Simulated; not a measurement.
CH in its lowest state found on the top face of a (101) slab of Si$_{2}$Mo (I4/mmm (No. 139)), 9 planes, outer planes Si (top) and Si (bottom); 1 a cell of 13.47 Å², its atoms last:

```yaml
crystal:
  lattice:
    - [3.19007, 0.00000, 0.00000]
    - [-1.59504, 4.22346, 0.00000]
    - [0.00000, 0.00000, 27.98707]
  atoms:
    - { symbol: Si, position: [0.42990, 0.85980, 0.30371] }
    - { symbol: Mo, position: [0.14263, 0.28525, 0.33907] }
    - { symbol: Si, position: [0.85536, 0.71071, 0.37444] }
    - { symbol: Si, position: [0.57253, 0.14505, 0.40925] }
    - { symbol: Mo, position: [0.28303, 0.56606, 0.44500] }
    - { symbol: Si, position: [0.99450, 0.98916, 0.47877] }
    - { symbol: Si, position: [0.70948, 0.41860, 0.51741] }
    - { symbol: Mo, position: [0.42081, 0.84054, 0.55046] }
    - { symbol: Si, position: [0.12717, 0.25553, 0.58606] }
    - { symbol: C, position: [0.32281, 0.63884, 0.61558] }
    - { symbol: H, position: [0.36692, 0.71300, 0.65308] }
```

Computed with DFT PBEsol, scalar-relativistic, plane waves, PAW. Settings: cutoff 420 eV, Γ-centred mesh 10×7×1 on the computed 11-atom cell, Gaussian smearing of 0.10 eV; no spin polarisation. The cell repeats along c with a dipole correction in the vacuum.

The clean top face has a work function of 5.03 eV. Adsorption changes the slab's dipole along +c by Δp = +0.0647 e·Å a cell (+0.31 D an adsorbate).

Task: What change of work function does the Helmholtz equation give?

Result: A sheet of dipoles makes a step in an electron's potential energy of −e·Δp/(ε0·A), and e/ε0 = 180.95 eV·Å for Δp in e·Å: −180.95 × (0.0647)/13.47 = -0.87 eV. This is the change of φ(top) − φ(bottom). If the bottom face is unmoved, φ(top) becomes 4.16 eV.

Task: How does that compare with the calculation?

Result: φ(top) changes by -0.86 eV and φ(bottom) by +0.01 eV, so their difference changes by -0.87 eV. The bottom face hardly moves.

Task: What does the sign say about the electrons?

Result: The change of dipole points out of the surface, so the work function falls. The molecule's own dipole can set this sign. Δp also holds the adsorbate's own dipole and the moves of the surface atoms, so it isn't a charge transfer alone.

Wall time of the runs, where recorded: PBEsol relaxation (5 runs, 2 to 11 atoms), 30 s to 4.4 min each on 1 to 4 threads; PBEsol cell relaxation (3 atoms), 3.2 min on one thread. They ran on various Arm Neoverse and Intel Xeon processors (where recorded). Launch command of the longest: `dft run input.yaml --threads 4 --pin off --max-ram 10240MiB --backend cpu --events-out ev --progress --plain --runs-dir out`. Each time covers all that its run computed. Some hosts were shared with other jobs. The program was a development build.
